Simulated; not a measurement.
RbAu:

```
Au Rb
1.0
     4.09800    0.00000    0.00000
     0.00000    4.09800    0.00000
     0.00000    0.00000    4.09800
Au Rb
1 1
Direct
  0.00000 0.00000 0.00000
  0.50000 0.50000 0.50000
```

Base run:

- Program: an electronic-structure code
- Functional: r2SCAN
- Potentials or basis: all-electron LAPW, scalar-relativistic
- Cutoff: 131 eV (chosen from the basis error)
- Basis error allowed: 0.001 eV/atom
- k mesh: 7 × 7 × 7
- Occupations: fermi-dirac, width 0.05 eV
- Spin: no spin polarisation

Its results: pressure 0.0 GPa.

**Question.** The run is repeated on the same cell with these changes: functional from r2SCAN to PBEsol. What comes out?

**Answer.** Pressure -0.8 GPa.

Timing: of two timed runs behind this (inputs of 2 atoms), the shorter took 14 s of wall time and the longer 20 s, on one thread of Intel Xeon at 2.7 GHz. The hosts were shared, so the times are rough. The program was a development build.
